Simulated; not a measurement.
Runs of the program on Mg3Fe. It takes space group Pmm2 (No. 25, orthorhombic). Conventional cell: a = 2.933 Å, b = 4.670 Å, c = 5.149 Å, α = 90.00°, β = 90.00°, γ = 90.00°. Fe (site symmetry mm2) is surrounded by 10 Mg at 2.80 to 2.98 Å and 2 Fe at 2.93 Å. Mg (site symmetry mm2) is surrounded by 10 Mg at 2.80 to 3.13 Å and 2 Fe at 2.80 Å. Mg (site symmetry mm2) is surrounded by 8 Mg at 2.80 to 3.13 Å and 4 Fe at 2.88 Å. Mg (site symmetry mm2) is surrounded by 8 Mg at 2.93 Å and 4 Fe at 2.94 to 2.98 Å. The cell comes from a database or a generator and needn't be the stable form of this composition.

```tsv
cell	target pressure (GPa)	gap on the mesh (eV)	pressure (GPa)	moment (μB)
relaxed	0	none	0.0	2.66
relaxed to 5 GPa	5	none	5.0	2.55
relaxed to 2 GPa	2	none	2.0	(a)
relaxed to 20 GPa	20	none	20.0	(b)
relaxed to 10 GPa	10	none	10.0	2.48
```

Alike in all rows: task relaxation of cell and atoms; level r2SCAN; potentials or basis built-in PAW; spin collinear, ferromagnetic start; k mesh 9 × 6 × 5; cutoff (eV) 500; smearing fermi-dirac 0.05 eV.

Problem. Fill in the values left out.

Solution. (a) 2.62; (b) 2.38.

Caveats: the magnetic or orbital state may not be the lowest; the plane-wave basis is chosen anew once the cell has moved, so the energies of steps on either side of that aren't comparable; the PAW data sets come from PBE, with cores solved anew for the run's functional, which leaves a small shift of forces and pressure.

A gap of «none» marks a metal or a gap under the smearing width.

Runs at the PBE level aren't shown here.

Timing: 5 timed runs behind this (r2SCAN cell relaxation; inputs of 4 atoms) took 3.5 to 7.8 min of wall time each (median 4.5 min), on 2 threads of Intel Xeon Platinum 8488C (Sapphire Rapids). Launch command: `dft run input.yaml --threads 2 --pin off --max-ram 5632MiB --backend cpu --events-out ev --progress --plain --runs-dir out`. The hosts were shared, so the times are rough. The program was a development build.
